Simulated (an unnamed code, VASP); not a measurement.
# One calculation of Ti, two programs

Contents of INCAR:

```
ALGO = Normal ; EDIFF = 1E-6
ENCUT = 520 ; GGA = PS
ISIF = 2 ; ISMEAR = 0
LASPH = T ; LCHARG = F
LREAL = F ; LWAVE = F
NBANDS = 19 ; NELM = 80
PREC = Accurate ; SIGMA = 0.15
```

File KPOINTS:

```
k-points
0
Gamma
  12 12 8
```

POSCAR

```
Ti
1.0
    0.0000000000     -2.0279211515     -2.0279211515
    0.0000000000      2.0279211515     -2.0279211515
    4.0558423031      0.0000000000      0.0000000000
Ti
2
Direct
    0.5000000000      0.5000000000      0.5000000000
    0.0000000000      0.0000000000      0.0000000000
```

Input for the unnamed code:

```yaml
crystal:
  lattice:
    - [0.0, -2.0279211515, -2.0279211515]
    - [0.0, 2.0279211515, -2.0279211515]
    - [4.0558423029, 0.0, 0.0]
  atoms:
    - { symbol: Ti, position: [0.5, 0.5, 0.5] }
    - { symbol: Ti, position: [0.0, 0.0, 0.0] }
basis:
  ecutwfc: 420
kpoints:
  mp_grid: { grid: [12, 12, 8] }
hamiltonian:
  xc: pbesol
scf:
  occupations: { method: gaussian, width: 0.15 }
output:
  forces: true
  stress: true
  eigenvalues: true
  write_density: true
  write_potential: true
  elf: true
  volumetric_format: npy
```

Alike in both runs: task single point; functional PBEsol; k mesh 12 × 12 × 8; occupations gaussian, width 0.15 eV; no spin polarisation.

|  | VASP | unnamed code |
| --- | --- | --- |
| version | VASP 6.6.1 | unnamed code |
| potentials or method | VASP PAW PBE potentials, release 64 (Ti_sv) | scalar-relativistic, plane waves, PAW |
| plane-wave cutoff (eV) | 520 | 420 |
| valence electrons in the cell | 24 | 24 |

VASP gave:

| Item | Value |
| --- | --- |
| gap on the k mesh at the Fermi level (eV) | none |
| pressure (GPa) | -0.2 |

Q: What did the unnamed code give for the same quantities?

A: gap on the k mesh at the Fermi level (eV): none; pressure (GPa): 0.0.

A gap of «none» marks a metal or a gap that the smearing closes. The functional is the same, so the differences come from potentials, cutoffs and numerics.

Caveats: the PAW data sets were made with another functional, which shifts forces and pressure a little (VASP); the run breaks the cell's symmetry a little (VASP).

Run times:

|  | unnamed code | VASP |
| --- | --- | --- |
| wall time | 2.4 s | not given |
| run on | 2 threads | 1 core |
| processor | Intel Xeon Platinum 8259CL (Skylake/Cascade Lake) | Intel Xeon Platinum 8259CL (Skylake/Cascade Lake) |
| launch command | `dft run input.yaml --threads 2 --pin off --max-ram 5120MiB --backend cpu --events-out ev --progress --plain --runs-dir out` | `mpirun -np 1 vasp_std > vasp.out` |

Each run was timed once on a host shared with other jobs, which can slow it. A run may also have computed things that aren't shown. The unnamed code was a development build. These times show the scale of the cost.
